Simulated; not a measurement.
# ZrSi2: other elements on the same sites, part 2 of 4

Aim: put other elements on the sites of ZrSi2 (Zr → Hf; Si → Ge, Zr → Hf), relax each crystal within the symmetry of the start, and see how size, gap and stability follow.

DFT PBEsol, scalar-relativistic, plane waves, PAW. Earlier steps stand in the parts before.

### 4 Relaxing cell and atoms (HfSi2)

input.yaml reads:

```yaml
crystal:
  lattice:
    - [1.8371292758, -7.2829450158, 0.0]
    - [1.8371292758, 7.2829450158, 0.0]
    - [0.0, 0.0, 3.656765576]
  atoms:
    - { symbol: Hf, position: [0.8952826021, 0.1047173979, 0.75] }
    - { symbol: Hf, position: [0.1047173979, 0.8952826021, 0.25] }
    - { symbol: Si, position: [0.5539585034, 0.4460414966, 0.75] }
    - { symbol: Si, position: [0.4460414966, 0.5539585034, 0.25] }
    - { symbol: Si, position: [0.2502317899, 0.7497682101, 0.75] }
    - { symbol: Si, position: [0.7497682101, 0.2502317899, 0.25] }
basis:
  ecutwfc: 420
kpoints:
  mp_grid: { grid: [10, 10, 10] }
hamiltonian:
  xc: pbesol
scf:
  occupations: { method: gaussian, width: 0.1 }
output:
  forces: true
  stress: true
  eigenvalues: true
relax:
  adjacent_minimum: "off"
  f_tol: 0.01
  max_steps: 60
  cell: { stress_tol: 0.1 }
```

Run with:

```sh
dft run input.yaml --threads 1 --pin off --max-ram 2560MiB --backend cpu --events-out ev --progress --plain --runs-dir out
```

Standard output:

```text
Warning: RAYON_NUM_THREADS=1 ignored (pool sized by the plan → 1); use --threads N
basis.fft_grid_basis auto: the FFT boxes are laid along the combinations [[1, 1, 0], [0, 1, 0], [0, 0, 1]] of the cell's own vectors, 3.674, 7.511 and 3.657 Å long. The dense box has 25×54×25 points. Along the cell's own vectors, as sized, it would have 54×54×25, 2.16 times as many. Of the 8 symmetry operations that the crystal satisfies within crystal.symmetry.tolerance (time reversal apart; of a slab, those that keep its plane) the dense box along the cell's own vectors carries 8, and the one as laid loses 4 of those. basis.fft_grid_basis: typed keeps the cell's own vectors: state it where this run's energies or levels are differenced outside the engine with another run's, or held beside a run that keeps those vectors.
Engine: dft, x86_64-unknown-linux-gnu
Pseudopotentials: kind: paw
Pseudopotential: Hf, paw, valence charge 26, recommended cutoff 420 eV (normal), Hf.paw
Pseudopotential: Si, paw, valence charge 4, recommended cutoff 420 eV (normal), Si.paw
Functional definition: PBEsol
  exchange = pbesol_x
  correlation = pbesol_c
Crystal: 6 atoms, lattice volume = 97.853 Å³
Basis set: ecut = 420 eV, 1923 PW (Γ), FFT grids on a1+a2, a2, a3, exchange–correlation on 50×108×50 points (8 copies of the dense FFT grid, shifted against one another)
Bands: 41, of which v1, the nominal top of the filled ones, is band 34 counted from 1 (33 counted from 0)
Symmetry: 8 space group operations
Space group: Cmcm (ITA 63), of the structure as read, at distance tolerance 4.6e-5 Å
k-points: 186 of 1000
Non-local potential: Hf, projectors of the file, l = 0: 3, l = 1: 2, l = 2: 2, l = 3: 3
Non-local potential: Si, projectors of the file, l = 0: 2, l = 1: 2, l = 2: 2
PAW form: soft (Blöchl's): semilocal exchange-correlation on the pseudo side does not see the compensation charge
PAW frozen core: Hf, regenerated for the run's functional, and the local potential with it (the file was generated under x = pbe(κ = 0.804, μ = 0.2195149727645171), c = pbe(β = 0.06672455060314922))
PAW frozen core: Si, regenerated for the run's functional, and the local potential with it (the file was generated under x = pbe(κ = 0.804, μ = 0.2195149727645171), c = pbe(β = 0.06672455060314922))
PAW one-centre angular grid: Hf, 590 points (default); XC on 64 Gauss nodes
PAW one-centre angular grid: Si, 110 points (default); XC on 64 Gauss nodes
Initial density: superposition of atomic densities (neutral atoms: chi_scale 0, normalization atom), corrected by the library's trained network
Initial wavefunctions: pseudopotential atomic-orbital guess
Functional: x = pbesol(κ = 0.804, μ = 0.12345679012345678), c = pbesol(β = 0.046)
SCF iter   1: F=—  HF=-33685.987801 eV  |F-HF|=—  |Δ(HF+E_count)|=         —  Δρ=4.71e-3  dr2=7.49e-2  ethr=1.77e-3  ⟨swp⟩=6.5  Hψ=29835  notcnv=0
preconditioner: auto → Kerker (q_TF=auto, 2.568 Å⁻¹)  [metal: Δε(μ)=0.007 eV  Ē_g=10.958 eV  σ=0.100 eV  W_gap=0.04  n_scr=30 (ndim 8)  ℏωp=27.1 eV  f_vac=0.000  D(μ)=1.32/eV (n_scr^D=2)]
SCF iter   2: F=—  HF=-33685.979477 eV  |F-HF|=—  |Δ(HF+E_count)|=   8.32e-3  Δρ=2.70e-3  dr2=2.73e-2  ethr=1.10e-4  ⟨swp⟩=1.0  Hψ=9118  notcnv=0
SCF iter   3: F=—  HF=-33685.975450 eV  |F-HF|=—  |Δ(HF+E_count)|=   4.03e-3  Δρ=3.88e-4  dr2=6.07e-4  ethr=4.01e-5  ⟨swp⟩=2.0  Hψ=9039  notcnv=0
SCF iter   4: F=—  HF=-33685.975462 eV  |F-HF|=—  |Δ(HF+E_count)|=   1.21e-5  Δρ=4.66e-4  dr2=2.79e-4  ethr=8.92e-7  ⟨swp⟩=2.0  Hψ=13641  notcnv=0
SCF iter   5: F=—  HF=-33685.975215 eV  |F-HF|=—  |Δ(HF+E_count)|=   2.48e-4  Δρ=1.00e-4  dr2=3.22e-5  ethr=4.11e-7  ⟨swp⟩=2.0  Hψ=13634  notcnv=0
SCF iter   6: F=—  HF=-33685.975185 eV  |F-HF|=—  |Δ(HF+E_count)|=   2.97e-5  Δρ=3.67e-5  dr2=1.71e-6  ethr=4.73e-8  ⟨swp⟩=2.0  Hψ=13703  notcnv=0
SCF iter   7: F=—  HF=-33685.975185 eV  |F-HF|=—  |Δ(HF+E_count)|=   9.00e-8  Δρ=1.18e-5  dr2=2.66e-7  ethr=2.51e-9  ⟨swp⟩=2.0  Hψ=13646  notcnv=0
SCF iter   8: F=-33685.975185 eV  HF=-33685.975185 eV  |F-HF|=8.99e-9  |Δ(HF+E_count)|=   6.02e-8  Δρ=3.16e-6  dr2=9.67e-9  ethr=1.47e-10  ⟨swp⟩=9.1  Hψ=32864  notcnv=0
SCF 1 converged in 8 iterations: F = -33685.975185 eV  dr2 = 9.67e-9
relax step   1: F+E_penalty+E_count = -33685.97518492 eV  Δ(F+E_penalty+E_count) = +0.000e0 eV  max|allowed force component| = 1.304e-1 eV/Å  Δτ_max = 0.0000 Å  P = -3.514 GPa  Ω = 97.853 Å³  (8 SCF iters, dr2 threshold 1.00e-7 eV, accepted)
Crystal: 6 atoms, lattice volume = 92.699 Å³
Basis set: ecut = 420 eV, 1773 PW (Γ), FFT grids on a1+a2, a2, a3, exchange–correlation on 50×108×50 points (8 copies of the dense FFT grid, shifted against one another)
Initial density: handed on by an earlier stage of this run
Initial wavefunctions: those handed on with the density
iter 1 solved again at ethr=4.78e-5 eV; its pass at ethr=3.10e-3 eV (dr2=3.25e-2 eV) is discarded
SCF iter   1: F=—  HF=-33685.979524 eV  |F-HF|=—  |Δ(HF+E_count)|=         —  Δρ=4.33e-3  dr2=3.18e-2  ethr=4.78e-5  ⟨swp⟩=1.4  Hψ=37941  notcnv=0
preconditioner: auto → Kerker (q_TF=auto, 2.591 Å⁻¹)  [metal: Δε(μ)=0.017 eV  Ē_g=15.116 eV  σ=0.100 eV  W_gap=0.10  n_scr=30 (ndim 8)  ℏωp=30.9 eV  f_vac=0.000  D(μ)=1.16/eV (n_scr^D=2)]
SCF iter   2: F=—  HF=-33685.972855 eV  |F-HF|=—  |Δ(HF+E_count)|=   6.67e-3  Δρ=2.48e-3  dr2=1.15e-2  ethr=4.68e-5  ⟨swp⟩=1.7  Hψ=8992  notcnv=0
SCF iter   3: F=—  HF=-33685.970574 eV  |F-HF|=—  |Δ(HF+E_count)|=   2.28e-3  Δρ=8.05e-4  dr2=5.55e-4  ethr=1.69e-5  ⟨swp⟩=2.0  Hψ=12467  notcnv=0
SCF iter   4: F=—  HF=-33685.969272 eV  |F-HF|=—  |Δ(HF+E_count)|=   1.30e-3  Δρ=3.60e-4  dr2=1.36e-4  ethr=8.16e-7  ⟨swp⟩=2.0  Hψ=13959  notcnv=0
SCF iter   5: F=—  HF=-33685.969259 eV  |F-HF|=—  |Δ(HF+E_count)|=   1.26e-5  Δρ=1.06e-4  dr2=1.23e-5  ethr=2.01e-7  ⟨swp⟩=2.0  Hψ=12499  notcnv=0
SCF iter   6: F=—  HF=-33685.969218 eV  |F-HF|=—  |Δ(HF+E_count)|=   4.13e-5  Δρ=2.76e-5  dr2=1.29e-6  ethr=1.81e-8  ⟨swp⟩=2.0  Hψ=13954  notcnv=0
SCF iter   7: F=—  HF=-33685.969217 eV  |F-HF|=—  |Δ(HF+E_count)|=   6.90e-7  Δρ=9.40e-6  dr2=1.22e-7  ethr=8.82e-10  ⟨swp⟩=7.8  Hψ=39449  notcnv=0
SCF iter   8: F=-33685.969217 eV  HF=-33685.969217 eV  |F-HF|=1.20e-7  |Δ(HF+E_count)|=   2.20e-7  Δρ=4.53e-6  dr2=3.07e-8  ethr=1.80e-10  ⟨swp⟩=4.0  Hψ=26848  notcnv=0
SCF 2 converged in 8 iterations: F = -33685.969217 eV  dr2 = 3.07e-8
relax step   2: F+E_penalty+E_count = -33685.96921707 eV  Δ(F+E_penalty+E_count) = +5.968e-3 eV  max|allowed force component| = 3.827e-1 eV/Å  Δτ_max = 0.0331 Å  P = +3.792 GPa  Ω = 92.699 Å³  energy of the carried Pulay correction = +1.232e-3 eV  (8 SCF iters, dr2 threshold 6.00e-7 eV, rejected (line search))
Crystal: 6 atoms, lattice volume = 95.304 Å³
Basis set: ecut = 420 eV, 1861 PW (Γ), FFT grids on a1+a2, a2, a3, exchange–correlation on 50×108×50 points (8 copies of the dense FFT grid, shifted against one another)
iter 1 solved again at ethr=1.64e-5 eV; its pass at ethr=3.10e-3 eV (dr2=1.12e-2 eV) is discarded
SCF iter   1: F=—  HF=-33686.011432 eV  |F-HF|=—  |Δ(HF+E_count)|=         —  Δρ=2.51e-3  dr2=1.10e-2  ethr=1.64e-5  ⟨swp⟩=1.1  Hψ=35799  notcnv=0
preconditioner: auto → Kerker (q_TF=auto, 2.579 Å⁻¹)  [metal: Δε(μ)=0.008 eV  Ē_g=10.973 eV  σ=0.100 eV  W_gap=0.04  n_scr=30 (ndim 8)  ℏωp=27.4 eV  f_vac=0.000  D(μ)=1.31/eV (n_scr^D=2)]
SCF iter   2: F=—  HF=-33686.009178 eV  |F-HF|=—  |Δ(HF+E_count)|=   2.25e-3  Δρ=1.45e-3  dr2=4.05e-3  ethr=1.62e-5  ⟨swp⟩=1.4  Hψ=7763  notcnv=0
SCF iter   3: F=—  HF=-33686.007890 eV  |F-HF|=—  |Δ(HF+E_count)|=   1.29e-3  Δρ=2.12e-4  dr2=8.38e-5  ethr=5.96e-6  ⟨swp⟩=2.0  Hψ=10190  notcnv=0
SCF iter   4: F=—  HF=-33686.007872 eV  |F-HF|=—  |Δ(HF+E_count)|=   1.80e-5  Δρ=7.38e-5  dr2=4.85e-6  ethr=1.23e-7  ⟨swp⟩=2.0  Hψ=12452  notcnv=0
SCF iter   5: F=—  HF=-33686.007856 eV  |F-HF|=—  |Δ(HF+E_count)|=   1.59e-5  Δρ=5.78e-5  dr2=2.76e-6  ethr=7.13e-9  ⟨swp⟩=2.6  Hψ=14650  notcnv=0
SCF iter   6: F=—  HF=-33686.007855 eV  |F-HF|=—  |Δ(HF+E_count)|=   7.53e-7  Δρ=9.42e-6  dr2=1.02e-7  ethr=4.06e-9  ⟨swp⟩=2.0  Hψ=13956  notcnv=0
SCF iter   7: F=—  HF=-33686.007855 eV  |F-HF|=—  |Δ(HF+E_count)|=   3.13e-9  Δρ=4.03e-6  dr2=1.95e-8  ethr=1.50e-10  ⟨swp⟩=2.0  Hψ=13927  notcnv=0
SCF iter   8: F=—  HF=-33686.007855 eV  |F-HF|=—  |Δ(HF+E_count)|=   9.46e-9  Δρ=8.20e-7  dr2=1.23e-9  ethr=2.87e-11  ⟨swp⟩=2.0  Hψ=13757  notcnv=0
SCF iter   9: F=-33686.007855 eV  HF=-33686.007855 eV  |F-HF|=2.04e-10  |Δ(HF+E_count)|=  1.46e-11  Δρ=2.29e-7  dr2=1.48e-10  ethr=1.00e-12  ⟨swp⟩=4.7  Hψ=28172  notcnv=0
SCF 3 converged in 9 iterations: F = -33686.007855 eV  dr2 = 1.48e-10
relax step   3: F+E_penalty+E_count = -33686.00785498 eV  Δ(F+E_penalty+E_count) = -3.267e-2 eV  max|allowed force component| = 2.139e-2 eV/Å  Δτ_max = 0.0160 Å  P = -0.151 GPa  Ω = 95.304 Å³  energy of the carried Pulay correction = +6.008e-4 eV  (9 SCF iters, accepted)
Crystal: 6 atoms, lattice volume = 95.195 Å³
iter 1 solved again at ethr=1.31e-7 eV; its pass at ethr=3.10e-3 eV (dr2=8.92e-5 eV) is discarded
SCF iter   1: F=—  HF=-33686.008017 eV  |F-HF|=—  |Δ(HF+E_count)|=         —  Δρ=1.66e-4  dr2=8.83e-5  ethr=1.31e-7  ⟨swp⟩=2.3  Hψ=33757  notcnv=0
preconditioner: auto → Kerker (q_TF=auto, 2.580 Å⁻¹)  [metal: Δε(μ)=0.005 eV  Ē_g=10.974 eV  σ=0.100 eV  W_gap=0.03  n_scr=30 (ndim 8)  ℏωp=27.4 eV  f_vac=0.000  D(μ)=1.31/eV (n_scr^D=2)]
SCF iter   2: F=—  HF=-33686.007992 eV  |F-HF|=—  |Δ(HF+E_count)|=   2.42e-5  Δρ=9.72e-5  dr2=3.84e-5  ethr=1.30e-7  ⟨swp⟩=1.0  Hψ=7634  notcnv=0
SCF iter   3: F=—  HF=-33686.007977 eV  |F-HF|=—  |Δ(HF+E_count)|=   1.58e-5  Δρ=1.46e-5  dr2=7.05e-7  ethr=5.65e-8  ⟨swp⟩=2.0  Hψ=9297  notcnv=0
SCF iter   4: F=-33686.007976 eV  HF=-33686.007977 eV  |F-HF|=1.12e-7  |Δ(HF+E_count)|=   9.03e-8  Δρ=6.55e-6  dr2=4.78e-8  ethr=1.23e-10  ⟨swp⟩=6.9  Hψ=37456  notcnv=0
SCF 4 converged in 4 iterations: F = -33686.007976 eV  dr2 = 4.78e-8
relax step   4: F+E_penalty+E_count = -33686.00797643 eV  Δ(F+E_penalty+E_count) = -1.214e-4 eV  max|allowed force component| = 5.916e-3 eV/Å  Δτ_max = 0.0017 Å  P = +0.007 GPa  Ω = 95.195 Å³  energy of the carried Pulay correction = +6.270e-4 eV  (4 SCF iters, dr2 threshold 8.33e-8 eV, accepted)
Basis set: ecut = 420 eV, 1861 PW (Γ), FFT grids on a1+a2, a2, a3, exchange–correlation on 50×100×50 points (8 copies of the dense FFT grid, shifted against one another)
Initial wavefunctions: pseudopotential atomic-orbital guess (no wavefunctions were taken with the density)
iter 1 solved again at ethr=1.37e-7 eV; its pass at ethr=3.10e-3 eV (dr2=9.31e-5 eV) is discarded
SCF iter   1: F=—  HF=-33686.007424 eV  |F-HF|=—  |Δ(HF+E_count)|=         —  Δρ=2.50e-5  dr2=9.89e-8  ethr=1.37e-7  ⟨swp⟩=3.0  Hψ=48131  notcnv=0
preconditioner: auto → Kerker (q_TF=auto, 2.580 Å⁻¹)  [metal: Δε(μ)=0.004 eV  Ē_g=10.974 eV  σ=0.100 eV  W_gap=0.02  n_scr=30 (ndim 8)  ℏωp=27.4 eV  f_vac=0.000  D(μ)=1.31/eV (n_scr^D=2)]
SCF iter   2: F=—  HF=-33686.007404 eV  |F-HF|=—  |Δ(HF+E_count)|=   1.96e-5  Δρ=1.76e-5  dr2=1.52e-7  ethr=1.45e-10  ⟨swp⟩=2.6  Hψ=15716  notcnv=0
SCF iter   3: F=—  HF=-33686.007404 eV  |F-HF|=—  |Δ(HF+E_count)|=   7.99e-9  Δρ=9.34e-6  dr2=2.98e-8  ethr=1.45e-10  ⟨swp⟩=2.0  Hψ=13580  notcnv=0
SCF iter   4: F=—  HF=-33686.007404 eV  |F-HF|=—  |Δ(HF+E_count)|=   5.46e-9  Δρ=2.89e-6  dr2=3.05e-9  ethr=4.38e-11  ⟨swp⟩=2.0  Hψ=12302  notcnv=0
SCF iter   5: F=-33686.007404 eV  HF=-33686.007404 eV  |F-HF|=8.00e-11  |Δ(HF+E_count)|=  9.17e-10  Δρ=5.93e-7  dr2=1.96e-10  ethr=1.00e-12  ⟨swp⟩=3.3  Hψ=32636  notcnv=0
SCF 5 converged in 5 iterations: F = -33686.007404 eV  dr2 = 1.96e-10
relax step   5: F+E_penalty+E_count = -33686.00740402 eV  Δ(F+E_penalty+E_count) = +5.724e-4 eV  max|allowed force component| = 5.985e-3 eV/Å  Δτ_max = 0.0000 Å  P = -0.000 GPa  Ω = 95.195 Å³  stress off target by 5.20e-3 GPa  SCF on the basis re-selected at this cell (its energy is not comparable with the rows above)  (5 SCF iters)
basis re-selected at this cell: Δ(F+E_penalty+E_count) = +5.724e-4 eV, ΔP = -0.007 GPa vs the last step (what re-selecting the basis moved, of the pressure what is left beyond the Pulay correction that the steps carried, after the strain that the cell walked since its last selection, with what the two solves' SCF thresholds leave and, on support functions, any second-order correction that the steps lacked; it is no measure of the basis error at this ecutwfc). The dense FFT grid was sized anew with the basis: this SCF ran on 25×50×25 points, the steps before it on 25×54×25, so part of this shift can come from that change (see relax.cell in the input reference). This SCF's stress stands 5.20e-3 GPa from its target on what of the cell is left free (relax.cell.stress_tol is 1.00e-1 GPa) and its largest allowed force component is 5.98e-3 eV/Å (relax.f_tol is 1.00e-2 eV/Å): within both
SCF converged after 5 iterations
Free energy (F): -33686.007404 eV
Harris-Foulkes:  -33686.007404 eV  (|F-HF|=8.00e-11)
Internal energy: -33686.000842 eV  (E = F + TS)
E sigma→0 (E₀):  -33686.004123 eV
Entropy (-TS):   -0.006562 eV (-1.094 meV/atom)
Fermi energy:    15.935531 eV
--- Per-component energies (eV) ---
  E_band       = 15.300407
  E_kinetic    = 1021.926004
  E_local      = -13011.885332  (includes V_loc(G=0)·N_el)
  E_nonlocal   = -2374.580942
  E_hartree    = 6138.709415
  E_xc         = -821.179712
  E_vxc        = -728.856446  (∫ρ·V_xc dr)
  E_paw        = -15609.360458  (= ΣΔE_a)
  E_vpaw       = 2831.277258  (= ΣTr[D̂ρ^β])
  E_aug_tail   = 0.000022  (compensation charges beyond the density's cutoff)
  E_ewald      = -9032.258264
  E_core_change = 2.628426  (= ΣΔE_core)
  E_smearing   = -0.006562  (= −TS)
  E_closure    = -0.000000  (closes the sum)
  Σ components = -33686.007404   (vs F -33686.007404, Δ=0.00e0)
--- Forces (eV/Å), atoms counted from 1 ---
  atom   1  Hf     0.00000000    -0.00598456    -0.00000000
  atom   2  Hf     0.00000000     0.00598456     0.00000000
  atom   3  Si     0.00000000     0.00042513     0.00000000
  atom   4  Si     0.00000000    -0.00042513    -0.00000000
  atom   5  Si     0.00000000    -0.00019183    -0.00000000
  atom   6  Si     0.00000000     0.00019183     0.00000000
  max |Σ_I F_I| component: 9.49e-19 eV/Å
--- Stress (GPa, compression-positive) ---
        0.005197       0.000000       0.000000
        0.000000      -0.003640       0.000000
        0.000000       0.000000      -0.002341
  P = ⅓ Tr σ = -0.0003 GPa (-0.003 kbar)
--- Band table (eV; the first three rows and the last of 186) ---
  k-point 0: bands = ["-45.9228", "-45.9174", "-14.7732", "-14.6745", "-14.6550", "-14.6367", "-14.6304", "-14.6001", "3.0189", "4.0489", "4.0590", "4.0615", "4.0639", "4.0661", "4.0675", "4.0685", "4.0723", "4.0744", "4.0770", "4.0795", "4.0798", "4.0867", "4.0929", "5.1696", "7.2262", "12.0397", "12.7071", "12.7922", "12.9344", "13.2754", "13.3638", "13.3837", "13.4075", "15.9747", "17.0889", "17.2011", "17.6390", "17.7867", "17.9723", "18.4397", "18.4471"]
  k-point 1: bands = ["-45.9224", "-45.9172", "-14.7694", "-14.6727", "-14.6566", "-14.6542", "-14.6250", "-14.6133", "3.1447", "4.0503", "4.0583", "4.0620", "4.0645", "4.0663", "4.0672", "4.0683", "4.0735", "4.0745", "4.0758", "4.0798", "4.0812", "4.0863", "4.0913", "5.2576", "7.3675", "11.2501", "11.8999", "12.8696", "13.0001", "13.3057", "13.4044", "13.5210", "14.0188", "16.4158", "16.5412", "16.9972", "17.1612", "17.6297", "18.0400", "18.6245", "19.0627"]
  k-point 2: bands = ["-45.9212", "-45.9167", "-14.7606", "-14.6933", "-14.6681", "-14.6523", "-14.6458", "-14.6266", "3.5133", "4.0554", "4.0560", "4.0621", "4.0644", "4.0666", "4.0674", "4.0689", "4.0735", "4.0763", "4.0767", "4.0804", "4.0841", "4.0853", "4.0896", "5.5213", "7.7687", "9.9241", "10.6486", "12.9354", "13.1721", "13.3770", "13.3805", "13.7107", "14.7555", "15.7230", "16.2622", "16.6985", "17.2292", "17.3629", "18.6969", "18.8024", "19.2556"]
  k-point 185: bands = ["-45.9167", "-45.9167", "-14.7821", "-14.7821", "-14.6605", "-14.6605", "-14.6515", "-14.6515", "4.0463", "4.0463", "4.0594", "4.0594", "4.0681", "4.0681", "4.0701", "4.0701", "4.0806", "4.0806", "4.0839", "4.0839", "4.0859", "4.0859", "6.2921", "6.2921", "6.7187", "6.7187", "11.7321", "11.7321", "12.6205", "12.6205", "13.5485", "13.5485", "14.9416", "14.9416", "16.0315", "16.0315", "18.4306", "18.4306", "19.1353", "19.1353", "19.2626"]
--- Relaxed structure (4 steps of the walk, 3 accepted, 1 SCFs on fresh bases) ---
  F+E_penalty+E_count = -33686.00740402 eV   max|allowed force component| = 5.985e-3 eV/Å   (the final SCF, on the basis selected at the relaxed cell)
  cell:  # Å, volume = 95.1948 Å³
    - [1.8248499226709831, -7.173223847900853, 0.0]
    - [1.8248499226709831, 7.173223847900853, 0.0]
    - [0.0, 0.0, 3.6361501316744156]
  atoms:
    - { symbol: Hf, position: [0.8952744810431743, 0.10472551895682591, 0.7500000000000002] }
    - { symbol: Hf, position: [0.10472551895682591, 0.8952744810431743, 0.25000000000000006] }
    - { symbol: Si, position: [0.5551755121073606, 0.4448244878926394, 0.7500000000000002] }
    - { symbol: Si, position: [0.4448244878926394, 0.5551755121073606, 0.25000000000000006] }
    - { symbol: Si, position: [0.2502157871332992, 0.749784212866701, 0.7500000000000002] }
    - { symbol: Si, position: [0.749784212866701, 0.2502157871332992, 0.25000000000000006] }
```

It took 1.8 min on 1 thread of Intel Xeon 6975P-C (Granite Rapids), shared host; peak memory 0.83 GiB.

Step by step:

| step | energy from step 1 (eV/cell) | largest force component (eV/Å) | pressure (GPa) | volume (Å³) |
| --- | --- | --- | --- | --- |
| 1 | 0.0000 | 0.1304 | -3.51 | 97.85 |
| 2 | 0.0060 | 0.3827 | 3.79 | 92.70 |
| 3 | -0.0327 | 0.0214 | -0.15 | 95.30 |
| 4 | -0.0328 | 0.0059 | 0.01 | 95.19 |
| 5 | -0.0322 | 0.0060 | 0.00 | 95.19 |

Step 1 is the start. Step 5 repeats the geometry before it on a plane-wave basis chosen anew for that cell, so its energy need not be comparable with the rows above. Step 2 was tried and not accepted.

Lengths and angles in the start's conventional setting:

|  | before | after | change |
| --- | --- | --- | --- |
| a (Å) | 3.674 | 3.650 | -0.7 % |
| b (Å) | 14.566 | 14.346 | -1.5 % |
| c (Å) | 3.657 | 3.636 | -0.6 % |
| volume (Å³/atom) | 16.31 | 15.87 | -2.7 % |
| shortest distance (Å) | 2.411 | 2.411 | 0.0 % |
| space group (0.01 Å) | Cmcm | Cmcm | same |

Forces and stress were held to the start's 8 operations: a distortion of lower symmetry was not tested.

### 5 The substitution Si → Ge, Zr → Hf

The start of HfGe2: fractional positions of relaxed ZrSi2, cell scaled by 1.030, a guess from tabulated radii.

### 6 A first look at the start (HfGe2)

input.yaml reads:

```yaml
crystal:
  lattice:
    - [1.8929667389, -7.5043018789, 0.0]
    - [1.8929667389, 7.5043018789, 0.0]
    - [0.0, 0.0, 3.767908823]
  atoms:
    - { symbol: Hf, position: [0.8952826021, 0.1047173979, 0.75] }
    - { symbol: Hf, position: [0.1047173979, 0.8952826021, 0.25] }
    - { symbol: Ge, position: [0.5539585034, 0.4460414966, 0.75] }
    - { symbol: Ge, position: [0.4460414966, 0.5539585034, 0.25] }
    - { symbol: Ge, position: [0.2502317899, 0.7497682101, 0.75] }
    - { symbol: Ge, position: [0.7497682101, 0.2502317899, 0.25] }
basis:
  ecutwfc: 420
kpoints:
  mp_grid: { grid: [6, 6, 6] }
hamiltonian:
  xc: pbesol
scf:
  occupations: { method: gaussian, width: 0.1 }
output:
  forces: true
  stress: true
  eigenvalues: true
```

Run with:

```sh
dft run input.yaml --threads 1 --pin off --max-ram 2560MiB --backend cpu --events-out ev --progress --plain --runs-dir out
```

Standard output, cut to the lines that bear on the results:

```text
[...]
SCF converged after 9 iterations
Free energy (F): -48213.304270 eV
[...]
E sigma→0 (E₀):  -48213.300031 eV
Entropy (-TS):   -0.008477 eV (-1.413 meV/atom)
Fermi energy:    16.552283 eV
[...]
--- Forces (eV/Å), atoms counted from 1 ---
  atom   1  Hf    -0.00000000     0.22020870    -0.00000000
  atom   2  Hf     0.00000000    -0.22020870     0.00000000
  atom   3  Ge    -0.00000000    -0.94626623     0.00000000
  atom   4  Ge     0.00000000     0.94626623    -0.00000000
  atom   5  Ge     0.00000000     0.07785248     0.00000000
  atom   6  Ge    -0.00000000    -0.07785248    -0.00000000
[...]
--- Stress (GPa, compression-positive) ---
       -2.477649      -0.000000       0.000000
       -0.000000      -2.654896       0.000000
        0.000000       0.000000      -2.197504
  P = ⅓ Tr σ = -2.4433 GPa (-24.433 kbar)
--- Band table (eV; the first three rows and the last of 52) ---
[...]
```

Run time: 12 s. Hardware: 1 thread of Intel Xeon 6975P-C (Granite Rapids), shared host; peak memory 0.61 GiB.

Read-out: pressure -2.4 GPa, largest force 0.95 eV/Å, gap on this mesh none (metal). With stress or forces this large, a rough relaxation on a coarse mesh goes ahead of the careful one.

[end of part 2 of 4]
